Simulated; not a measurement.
## TiPd: strain energy, fitted

TiPd, P4/mmm, a = 2.792 Å, c = 3.834 Å. The structure is a Materials Project entry; whether it is the stable form wasn't checked. The program: PBEsol, PAW, 420 eV, Γ-centred 16×16×12 mesh on 2 atoms, Gaussian smearing 0.10 eV; no spin polarisation. Series: uniaxial strain along c, with a, b and atoms relaxed; x is the strain in per cent. y is the free energy over the unstrained cell, V0 = 14.947 Å³/atom.

```tsv
x (%)	y (meV/atom)
-6.0	25.58
-4.0	11.87
-2.0	3.04
0.0	0.00
2.0	2.95
4.0	12.14
6.0	?
```

Problem. Fit y = c2 x² + c3 x³ to the other rows, turn c2 into a modulus, and predict the missing energy.

Solution. Least squares on the rows shown. y = 0.74287 x² + 0.0048725 x³. In eV per unit strain² c2 is 7.429; this is Young's modulus along the axis (E = ½ Y V0 ε²): 2 × 7.429 × 160.2 / (14.947) = 159 GPa. The unstrained cell keeps some stress along the strain, worth a slope of -0.05 meV/atom per %, which the form leaves out. At x = 6.0 the fit asked for gives 27.80 meV/atom. The run gave 27.40 meV/atom, so the fit is 0.40 meV/atom too high, 1.5 % of the span of the series, against an rms of 0.15 meV/atom on the fitted rows. The row lies outside the fitted range. With a term in x⁴ added, a fit to the same known rows predicts 26.54 meV/atom, which misses by about as much or more on the other side: the known rows don't fix the higher terms.

Wall-clock times with 2 atoms in the input, where recorded: PBEsol single point, 7.7 s; PBEsol cell relaxation (6 runs), 31 to 39 s each. They ran on one thread (processor not recorded). This isn't a like-for-like benchmark. The program was a development build.
